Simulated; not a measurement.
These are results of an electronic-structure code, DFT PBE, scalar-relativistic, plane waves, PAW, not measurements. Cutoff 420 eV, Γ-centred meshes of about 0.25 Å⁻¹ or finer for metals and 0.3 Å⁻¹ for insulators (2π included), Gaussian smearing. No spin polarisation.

A is a structure of Mo3Os on record, a cell as deposited in COD. B is the lowest cell that a search over 26 trial structures found without seeing A, relaxed at this level.

A.

```cif
data_structure
_symmetry_space_group_name_H-M 'Pm-3n'
_symmetry_Int_Tables_number 223
_cell_length_a 4.9680
_cell_length_b 4.9680
_cell_length_c 4.9680
_cell_angle_alpha 90.000
_cell_angle_beta 90.000
_cell_angle_gamma 90.000
_cell_volume 122.62
loop_
_atom_site_label
_atom_site_type_symbol
_atom_site_symmetry_multiplicity
_atom_site_Wyckoff_symbol
_atom_site_fract_x
_atom_site_fract_y
_atom_site_fract_z
_atom_site_occupancy
Mo1 Mo 6 c 0.25000 0.00000 0.50000 1
Os1 Os 2 a 0.00000 0.00000 0.00000 1
```

B.

```cif
data_structure
_symmetry_space_group_name_H-M 'Pm-3n'
_symmetry_Int_Tables_number 223
_cell_length_a 4.9902
_cell_length_b 4.9902
_cell_length_c 4.9902
_cell_angle_alpha 90.000
_cell_angle_beta 90.000
_cell_angle_gamma 90.000
_cell_volume 124.26
loop_
_atom_site_label
_atom_site_type_symbol
_atom_site_symmetry_multiplicity
_atom_site_Wyckoff_symbol
_atom_site_fract_x
_atom_site_fract_y
_atom_site_fract_z
_atom_site_occupancy
Mo1 Mo 6 c 0.25000 0.00000 0.50000 1
Os1 Os 2 a 0.00000 0.00000 0.00000 1
```

Question: Did the search find A's structure, and how do the energies compare once A is relaxed?

Answer: A relaxes into the same structure; its volume changes by 1.3 % to 15.53 Å³/atom. The two are level, and the search found it.

Spin–orbit coupling, which can matter for Os, is left out. Some structure types and database cells were kept out of the candidates from the start, so a known form may be missing.

Timing: 3 of the runs behind this (PBE cell relaxation; inputs of 8 atoms) needed 40 to 51 s of wall time each, on one thread of Intel Xeon Platinum 8259CL (Skylake/Cascade Lake). Launch command: `dft run input.yaml --threads 1 --pin off --max-ram 2560MiB --backend cpu --events-out ev --progress --plain --runs-dir out`. The hosts were shared with other jobs. The program was a development build.
